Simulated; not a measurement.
**CsCl: a tetragonal deformation path**

One table from this session's results is given with a row withheld; the runs are named, their logs left out.

Method: DFT r2SCAN, scalar-relativistic, plane waves, PAW.

## The system as given

Symmetry: Pm-3m, No. 221, cubic system. The conventional cell has a = 4.123 Å, b = 4.123 Å, c = 4.123 Å, α = 90.00°, β = 90.00°, γ = 90.00°. Around Cs (site symmetry m-3m) lie 8 Cl at 3.57 Å. Cl (site symmetry m-3m) is surrounded by 8 Cs at 3.57 Å.

Structure file:

```
CELL_PARAMETERS angstrom
4.12300 0.00000 0.00000
0.00000 4.12300 0.00000
0.00000 0.00000 4.12300
ATOMIC_POSITIONS crystal
Cs 0.00000 0.00000 0.00000
Cl 0.50000 0.50000 0.50000
```

The cell is taken as given, not relaxed at this level.

Set-up of the first run:

input.yaml reads:

```yaml
crystal:
  lattice:
    - [4.123, 0.0, 0.0]
    - [0.0, 4.123, 0.0]
    - [0.0, 0.0, 4.123]
  atoms:
    - { symbol: Cs, position: [0.0, 0.0, 0.0] }
    - { symbol: Cl, position: [0.5, 0.5, 0.5] }
basis:
  ecutwfc: 500
kpoints:
  mp_grid: { grid: [6, 6, 6] }
hamiltonian:
  xc: r2scan
scf:
  occupations: { method: gaussian, width: 0.05 }
output:
  forces: true
  stress: true
  eigenvalues: true
  write_density: true
  write_potential: true
  elf: true
  volumetric_format: npy
```

Started as:

```bash
> dft run input.yaml --threads 1 --pin off --max-ram 2560MiB --backend cpu --events-out ev --progress --plain --runs-dir out
```

Steps of the session up to this table: The undisturbed cell; ρ = 0.707; Point ρ = 1.414; Point ρ = 0.850; Point ρ = 1.200; ρ = 0.780; Point ρ = 1.300; At ρ = 0.920; ρ = 1.100; Point ρ = 0.650; ρ = 1.500; Point ρ = 0.960; ρ = 1.050.

One table of the session follows, with a row left open; its other results are not shown here.

```
    ρ  ΔE (meV/atom)  pressure (GPa)  gap on the mesh (eV)
0.650          617.9             3.8                  2.69
0.707          346.8             1.8                  3.62
0.780          154.6             0.7                  4.50
0.850           60.1             0.3                  5.12
0.920           14.9             0.2                  5.56
0.960              ?               ?                     ?
1.000            0.0             0.2                  5.90
1.050            4.9             0.2                  5.74
1.100           18.7             0.2                  5.54
1.200           70.3             0.1                  5.07
1.300          151.9             0.1                  4.42
1.414          280.8             0.1                  3.46
1.500          402.8             0.1                  2.71
```

Estimate the missing values for ρ = 0.960.

Worked estimate for «ΔE (meV/atom)». A straight line through the neighbours (0.920, 14.9) and (1.000, 0.0) gives 14.9 + (0.0 − 14.9) × (0.960 − 0.920) / (1.000 − 0.920) = 7.5; a parabola fitted to 4 rows on both sides gives 3.0.

The run gave: ΔE (meV/atom): 3.5; pressure (GPa): 0.2; gap on the mesh (eV): 5.75. In «ΔE (meV/atom)» the line misses by +4.0 and the parabola by -0.5.

Run times: 12 of the runs behind this (r2SCAN single point; inputs of 2 atoms) took 4.5 to 8.1 s of wall time each (median 6.6 s), on one thread of Arm Neoverse V1. The hosts were shared with other jobs. The program was a development build.
